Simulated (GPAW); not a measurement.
# TiTeSe (P3m1) in GPAW: equation of state with LDA

Aim: the equation of state of TiTeSe with LDA.

Program: GPAW 26.7.0. These are calculated values, not measurements. Logs are shortened: lines on timing, memory, paths and dates and some standing lists are left out, and cuts for length are marked. The log counts tension as positive stress, the text compression.

## 1. Starting point

It takes space group P3m1 (No. 156, trigonal). The conventional cell has a = 3.685 Å, b = 3.685 Å, c = 6.635 Å, α = 90.00°, β = 90.00°, γ = 120.00°. Around Te (site symmetry 3m) lie 3 Ti at 2.79 Å. Around Se (site symmetry 3m) lie 3 Ti at 2.54 Å. Ti (site symmetry 3m) is surrounded by 3 Se at 2.54 Å and 3 Te at 2.79 Å.

The cell comes from a database or a generator and needn't be the stable form of this composition.

## 2. Equation of state, LDA

Input file run.py:

```python
from ase import Atoms
from ase.eos import EquationOfState
from ase.io import Trajectory
from ase.units import GPa
from gpaw import GPAW, PW

atoms = Atoms(['Te', 'Se', 'Ti'],
              cell=[[3.6851279116, 0.0, 0.0],
                    [-1.8425639558, 3.1914143876, 0.0],
                    [0.0, 0.0, 6.6347506049]],
              scaled_positions=[[0.6666666667, 0.3333333333, 0.25166794],
                                [0.3333333333, 0.6666666667, 0.76961768],
                                [0.0, 0.0, 0.97871539]],
              pbc=True)

traj = Trajectory('eos.traj', 'w')
volumes, energies = [], []
for x in [0.94, 0.96, 0.98, 1.0, 1.02, 1.04, 1.06]:
    a = atoms.copy()
    a.set_cell(atoms.cell * x**(1 / 3), scale_atoms=True)
    calc = GPAW(mode=PW(600),
                xc='LDA',
                kpts={'size': (7, 7, 4), 'gamma': True},
                occupations={'name': 'fermi-dirac', 'width': 0.05},
                nbands=24,
                convergence={'density': 1e-05, 'energy': 1e-05},
                maxiter=150,
                txt=f'eos-{x:.2f}.txt')
    a.calc = calc
    energies.append(a.get_potential_energy(force_consistent=True))
    volumes.append(a.get_volume())
    p = -a.get_stress()[:3].mean() / GPa
    calc.write(f'eos-{x:.2f}.gpw')
    traj.write(a)
    print(f'{x:.2f} {volumes[-1]:10.4f} A^3 {energies[-1]:14.6f} eV {p:9.3f} GPa', flush=True)

v0, e0, B = EquationOfState(volumes, energies, eos='birchmurnaghan').fit()
print(f'V0 = {v0:.4f} A^3, E0 = {e0:.6f} eV, B0 = {B / GPa:.2f} GPa')
```

Potentials or basis: the program's PAW data sets (release 1.2.1) made for this functional, pw.

Started as:

```
$ OMP_NUM_THREADS=1 python run.py
```

The log of the run:

```text
__  _  _
 | _ |_)|_||  |
 |__||  | ||/\| - 26.7.0

Input parameters:
  mode=PW(ecut=600.0),
  convergence={'density': 1e-05, 'energy': 1e-05},
  kpts=MonkhorstPack(size=(7, 7, 4), gamma=True),
  maxiter=150,
  nbands=24,
  occupations=Occupations(name='fermi-dirac', width=0.05),
  xc=XC(name='LDA')

Diagonalizing LCAO Hamiltonian
Converting LCAO to pw mode

       Ti
         Se

            Te

Atoms  # Å, Bohr magnetons
|   | symbol |         x |        y |        z |    initial magnetic moments |
|---|--------|-----------|----------|----------|-----------------------------|
| 0 |     Te |  1.804950 | 1.042088 | 1.635668 | ( 0.0000,  0.0000,  0.0000) |
| 1 |     Se | -0.000000 | 2.084177 | 5.001984 | ( 0.0000,  0.0000,  0.0000) |
| 2 |     Ti |  0.000000 | 0.000000 | 6.360974 | ( 0.0000,  0.0000,  0.0000) |

Unit cell  # Å
| periodic |         x |        y |        z |  lengths |     angles |
|----------|-----------|----------|----------|----------|------------|
|      yes |  3.609900 | 0.000000 | 0.000000 | 3.609900 |  90.000000 |
|      yes | -1.804950 | 3.126265 | 0.000000 | 3.609900 |  90.000000 |
|      yes |  0.000000 | 0.000000 | 6.499310 | 6.499310 | 120.000000 |

Number of symmetries: 6
Symmetry operations  # r_c * U_cc + t_c -> r_c
|   | kind |            matrix            |
|---|------|------------------------------|
| 0 |  σ   |  1, 1, 0,  0,-1, 0,  0, 0, 1 |
| 1 |  E   |  1, 0, 0,  0, 1, 0,  0, 0, 1 |
| 2 |  C3  |  0, 1, 0, -1,-1, 0,  0, 0, 1 |
| 3 |  σ   |  0,-1, 0, -1, 0, 0,  0, 0, 1 |
| 4 |  σ   | -1, 0, 0,  1, 1, 0,  0, 0, 1 |
| 5 |  C3  | -1,-1, 0,  1, 0, 0,  0, 0, 1 |

BZ-sampling:
  Number of BZ points: 196
  Number of IBZ points: 28

  Monkhorst-Pack size: [7, 7, 4]
  Monkhorst-Pack shift: [0.0, 0.0, 0.125]

K-points  # in reciprocal-cell coordinates
|     |                                coordinates |     weight |
|-----|--------------------------------------------|------------|
|   0 | (  0.00000000,   0.00000000,   0.00000000) | 0.00510204 |
|   1 | (  0.00000000,   0.00000000,   0.25000000) | 0.01020408 |
|   2 | (  0.00000000,   0.00000000,   0.50000000) | 0.00510204 |
|   3 | (  0.14285714,   0.00000000,  -0.25000000) | 0.03061224 |
|   4 | (  0.14285714,   0.00000000,   0.00000000) | 0.03061224 |
|   5 | (  0.14285714,   0.00000000,   0.25000000) | 0.03061224 |
|   6 | (  0.14285714,   0.00000000,   0.50000000) | 0.03061224 |
|   7 | (  0.28571429,  -0.14285714,   0.00000000) | 0.03061224 |
|   8 | (  0.28571429,  -0.14285714,   0.25000000) | 0.06122449 |
|   9 | (  0.28571429,  -0.14285714,   0.50000000) | 0.03061224 |
| ... |                                            |            |
|  27 | (  0.42857143,   0.42857143,   0.50000000) | 0.03061224 |

Plane wave coefficients: 2466
Cutoff: 600.0 eV

Spin-components: 1 (collinear spins)
Bands:           24
Projectors:      16
Spin-degeneracy: 2
Datatype:        complex128

Parallelization:
  kpt:    1
  domain: 1
  band:   1

Density:
  Valence electrons: 24.0
  Components: 1
  Grid points: [21 21 40]
  Charge: 0.0  # |e|

Potential:
  Grid points: [21 21 40]

species:
  Te:
    name:    Tellurium
    Z:       52.0
    valence: 6
    core:    46
    charge:  0.0  # [|e|]
    compensation charges:
      type: gauss
      rc: 0.36  # [Å]
      lmax: 2
    cutoffs:
      filter: 2.09  # [Å]
      core: 3.17  # [Å]
    projectors
    | kind |    occ | energy [eV] | rcut [Å] |
    |------|--------|-------------|----------|
    |   5s |  2.000 |     -15.337 |    1.180 |
    |   5p |  4.000 |      -6.113 |    1.196 |
    |    s |        |      11.875 |    1.180 |
    |    p |        |      21.098 |    1.196 |
    |    d |        |       0.000 |    1.238 |

    Using partial waves for Te as LCAO basis

  Se:
    name:    Selenium
    Z:       34.0
    valence: 6
    core:    28
    charge:  0.0  # [|e|]
    compensation charges:
      type: gauss
      rc: 0.27  # [Å]
      lmax: 2
    cutoffs:
      filter: 1.77  # [Å]
      core: 2.67  # [Å]
    projectors
    | kind |    occ | energy [eV] | rcut [Å] |
    |------|--------|-------------|----------|
    |   4s |  2.000 |     -17.472 |    0.847 |
    |   4p |  4.000 |      -6.656 |    1.005 |
    |    s |        |       9.739 |    0.847 |
    |    p |        |      20.555 |    1.005 |
    |    d |        |       0.000 |    0.847 |

    Using partial waves for Se as LCAO basis

  Ti:
    name:    Titanium
    Z:       22.0
    valence: 12
    core:    10
    charge:  0.0  # [|e|]
    compensation charges:
      type: gauss
      rc: 0.38  # [Å]
      lmax: 2
    cutoffs:
      filter: 2.23  # [Å]
      core: 1.02  # [Å]
    projectors
    | kind |    occ | energy [eV] | rcut [Å] |
    |------|--------|-------------|----------|
    |   3s |  2.000 |     -62.257 |    1.270 |
    |   4s |  2.000 |      -4.593 |    1.270 |
    |   3p |  6.000 |     -38.791 |    1.058 |
    |   4p |  0.000 |      -1.536 |    1.058 |
    |   3d |  2.000 |      -4.463 |    1.058 |
    |    d |        |      22.748 |    1.058 |

    Using partial waves for Ti as LCAO basis

Reference energy: -273828.618843  # eV

eigensolver:
  PPCG
  Converge bands: occupied
  niter=2

density mixing:
  MSR1-Mixer
  Pratt-step length: 0.05
  Maximum mixing coefficient: 0.75
  Old densities: 10
  SVD Regularization: 0.005
  Good broyden scale: 1.0
  Trust region scale: 1.0
  Backstep threshold: 4.0
  History deletion threshold: 6.0
  Fourier metric: weight=20.0, sigma=0.015

occupation numbers:
  Fermi-Dirac:
    width: 0.0500  # eV

poisson solver:
  ecut: 4800.0  # eV

xc functional:
  name: None

convergence criteria:
- Maximum integral of absolute [dens]ity change: 1e-05 electrons / valence electron
- Maximum [total energy] change in last 3 cyles: 1e-05 eV / valence electron
- Maximum integral of absolute [eigenst]ate change: 4e-08 eV^2 / valence electron
maximum number of iterations: 150

SCF iterations
|iter     | |      energy | eigst |  dens |
|---------|-|-------------|-------|-------|
|iter:   1| |  -18.613210 | +0.03 |       |
|iter:   2| |  -18.545081 | -2.36 | -1.20 |
|iter:   3| |  -18.324134 | -1.77 | -1.24 |
|iter:   4| |  -18.455574 | -2.39 | -1.66 |
|iter:   5| |  -18.296061 | -2.51 | -1.42 |
|iter:   6| |  -18.296024 | -4.02 | -2.11 |
|iter:   7| |  -18.295511 | -4.44 | -2.44 |
|iter:   8| |  -18.295494 | -5.25 | -3.09 |
|iter:   9| |  -18.295487c| -6.61 | -3.64 |
|iter:  10| |  -18.295488c| -7.75c| -4.42 |
|iter:  11| |  -18.295488c| -8.11c| -5.09c|

Converged in 11 steps
Energy contributions relative to reference atoms: (reference = -273828.618843)

Energy contributions:
  Kinetic:          28.759545
  Coulomb:         -28.456323
  Zero:              0.122606
  External:          0.000000
  Xc:              -18.717342
  Entropy:          -0.007948
  Spinorbit:         0.000000
  ----------------------------
  Free energy:     -18.299462
  Extrapolated:    -18.295488

dipole moment: (-4.698462, -10.610138, 17.275456)  # |e|*Ang

Fermi level: 6.101
Eigenvalues  # (at kpt = [0.000, 0.000, 0.000])
| band index |      eig [eV] | occ [0-2] |
|------------|---------------|-----------|
|          0 |       -50.725 |     2.000 |
|        ... |               |           |
|          2 |       -27.304 |     2.000 |
|          3 |       -27.289 |     2.000 |
|          4 |        -7.606 |     2.000 |
|          5 |        -5.608 |     2.000 |
|          6 |         0.854 |     2.000 |
|          7 |         3.670 |     2.000 |
[... 8 lines left out ...]
|         16 |         9.771 |     0.000 |
|         17 |        10.904 |     0.000 |
|        ... |               |           |
|         23 |        17.556 |     0.000 |

No gap
No difference between direct/indirect transitions

Stress tensor  # eV/Ang^3
|        x |         y |         z |
|----------|-----------|-----------|
| 0.007625 |  0.000000 |  0.000000 |
| 0.000000 |  0.007625 | -0.000000 |
| 0.000000 | -0.000000 | -0.002015 |

# Writing to eos-0.94.gpw (mode='')
```

Run time: 7 min. Hardware: 1 thread of Arm Neoverse N1, shared host; peak memory 0.32 GiB.

Results:

| Property | Result |
| --- | --- |
| Equilibrium volume | 24.30 Å³/atom (rough: see the caveat) |
| Bulk modulus at fixed shape and positions | 78 GPa (rough) |

Energy against volume, from the lowest point:
```csv
volume (Å³/atom),energy (meV/atom)
24.449,0.00
24.970,4.10
25.490,12.87
26.010,25.87
26.530,42.61
27.050,62.73
27.571,85.88
```

Caveat: the minimum lies near or beyond the end of the volumes run; the cell was scaled at fixed shape and fractional positions, which overstates the stiffness of a crystal with free parameters, most of all of layers and chains. The run has no spin-orbit coupling, so splittings on Te are missing.
